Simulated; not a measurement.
Crystal: TiAu.

```
Au Ti
1.0
     2.98648    0.00000    0.00000
    -1.49324    2.58636    0.00000
     0.00000    0.00000    4.55402
Au Ti
1 1
Direct
  0.33333 0.66667 0.50000
  0.00000 0.00000 0.00000
```

Measurements of this composition are mostly on another form, of space group No. 51.

Base run:

| Property | Result |
| --- | --- |
| Program | unnamed code |
| Functional | LDA |
| Potentials or basis | all-electron LAPW, scalar-relativistic |
| Cutoff | 237 eV |
| Density cutoff | 950 eV |
| Basis error allowed | 0.001 eV/atom |
| k mesh | 10 × 10 × 6 |
| Occupations | fermi-dirac, width 0.05 eV |
| Spin | no spin polarisation |

Its results: pressure -11.4 GPa.

Problem. The run is repeated on the same cell with these changes: functional from LDA to r2SCAN. What comes out?

Solution. Pressure -3.5 GPa.

Not every run made on this cell is shown here.

Wall time of the runs with 2 atoms in the input: r2SCAN band structure, 14 s on one thread of AMD EPYC 9R45 (Zen 5); LDA band structure, 40 s on one thread of Arm Neoverse V2. Each time covers all that its run computed. The hosts were shared with other jobs. The program was a development build.
